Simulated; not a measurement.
Relativity in CsH

```yaml
crystal:
  lattice:
    - [0.00000, 3.18800, 3.18800]
    - [3.18800, 0.00000, 3.18800]
    - [3.18800, 3.18800, 0.00000]
  atoms:
    - { symbol: Cs, position: [0.00000, 0.00000, 0.00000] }
    - { symbol: H, position: [0.50000, 0.50000, 0.50000] }
```

Atoms are numbered in the order listed.

The cell is COD entry 9008622, as deposited and not checked against the literature; nothing was relaxed.

One fixed cell is solved with PBE by LAPW (all electrons) under different relativistic treatments. Pressure is positive in compression.

Sampling and basis: a Γ-centred 8×8×8 k mesh, Fermi–Dirac smearing of 0.03 eV, basis error target 0.5 meV/atom, no spin polarisation.

```csv
setting,P (GPa),gap on the k mesh (eV)
scalar-relativistic,0.26,2.33
non-relativistic,?,2.35
with spin–orbit coupling,0.26,2.33
"scalar-relativistic, point nuclei",0.26,2.33
"scalar-relativistic, inner shells corrected to Dirac",0.26,2.33
```

**Question.** Give the missing entry: row "non-relativistic", column "P (GPa)".

**Answer.** 0.40.

Time and hardware: 5 timed runs behind this (inputs of 2 atoms) took 1.6 to 12 s of wall time each (median 2 s), on one thread of Arm Neoverse V1 (where recorded). Some hosts were shared with other jobs. The program was a development build.
